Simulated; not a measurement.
## One structure, 3 elements: TiO2, ZrO2, HfO2

Plane-wave DFT with scalar-relativistic PAW potentials, cutoff 420 eV, Γ-centred meshes chosen by cell and gap, Gaussian smearing with energies taken to zero width. Every cell was relaxed (cell and atoms) in a run of its own, within the symmetry of its start. Functional: LDA.

All members share space group P2_1/c and the same sites; only the element on one set of sites changes (Ti, Zr, Hf). Members needn't be the stable form of their composition. Energies over the elements, where given, are against the elements' standard states in the same functional (H₂, N₂, O₂ and halogens uncorrected, Hg as a solid). The first member:

Space group P2_1/c (No. 14). a = 4.731 Å, b = 4.821 Å, c = 4.946 Å, α = 90.00°, β = 100.03°, γ = 90.00°
```json
{"atom": "Ti", "site": "4e", "symmetry": "1", "x": "0.2796", "y": "0.4461", "z": "0.7126"}
{"atom": "O", "site": "4e", "symmetry": "1", "x": "0.4417", "y": "0.7412", "z": "0.9733"}
{"atom": "O", "site": "4e", "symmetry": "1", "x": "0.0664", "y": "0.3308", "z": "0.3434"}
```

Problem. How do size, gap and binding change down the group?

Solution.
| compound | V (Å³/atom) | a (Å) | b (Å) | c (Å) | gap on mesh (eV) | energy over elements (eV/atom) |
| --- | --- | --- | --- | --- | --- | --- |
| TiO2 | 9.26 | 4.731 | 4.821 | 4.946 | 2.20 | -3.411 |
| ZrO2 | 11.35 | 5.085 | 5.181 | 5.240 | 3.60 | -3.826 |
| HfO2 | 11.12 | 5.047 | 5.139 | 5.216 | 3.94 | -3.869 |

Over the series the volume has no steady trend down the group (least for Ti); the gap widens; binding against the elements strengthens. Hf is no larger than Zr here (11.12 against 11.35 Å³/atom), as one expects from the lanthanide contraction and relativistic shrinking of 6s.

Spin-orbit coupling is left out, which matters for the bands of heavy elements.

Run times: 7 timed runs behind this (inputs of 2 to 12 atoms) took 5.4 s to 2.8 min of wall time each (median 36 s), on 1 to 8 threads of various AMD EPYC and Intel Xeon processors (where recorded). Launch command of the longest: `dft run input.yaml --threads 8 --pin off --max-ram 20480MiB --backend cpu --events-out ev --progress --plain --runs-dir out`. Some hosts were shared with other jobs. The program was a development build.
